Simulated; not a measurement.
Input of a run:

input.yaml

```yaml
crystal:
  lattice:
    - [3.18, 0.0, 0.0]
    - [0.0, 3.18, 0.0]
    - [0.0, 0.0, 3.18]
  atoms:
    - { symbol: Pd, position: [0.0, 0.0, 0.0] }
    - { symbol: Ti, position: [0.5, 0.5, 0.5] }
hamiltonian:
  xc: pbesol
  pseudopotentials: { kind: paw }
kpoints:
  mp_grid: { grid: [8, 8, 8] }
scf:
  occupations: { method: fermi_dirac, width: 0.05 }
output:
  forces: true
  stress: true
relax:
  f_tol: 0.01
  max_steps: 40
  cell: { stress_tol: 0.05 }
```

Potentials or basis: built-in PAW.

The run is started by

```sh
$ dft run input.yaml --threads 2 --pin off --max-ram 5632MiB --backend cpu --events-out ev --progress --plain --runs-dir out
```

Task: Predict the space group after relaxing (to 0.05 Å).

Result: Pm-3m (No. 221).

Task: What does it give for the relaxed cell?

Result: a = 3.133 Å, b = 3.133 Å, c = 3.133 Å, α = 90.00°, β = 90.00°, γ = 90.00°.

Task: What does it give for the relaxed volume?

Result: 15.38 Å³/atom.

Step by step:
```csv
step,energy change (eV),largest force (eV/Å),volume (Å³)
1,0.0000,0.0000,32.16
2,-0.0312,0.0000,30.87
3,-0.0315,0.0000,30.75
4,-0.0315,0.0000,30.76
5,-0.0312,0.0000,30.76
```

Caveat: the plane-wave basis is chosen anew once the cell has moved, so the energies of steps on either side of that aren't comparable; the PAW data sets come from PBE, with cores solved anew for the run's functional, which leaves a small shift of forces and pressure.

Cost: the PBEsol cell relaxation behind this (2 atoms in its input) took 1.6 s on 2 threads of AMD EPYC 9R45 (Zen 5), with a peak memory of 0.36 GiB. The host was shared with other jobs. The program was a development build.
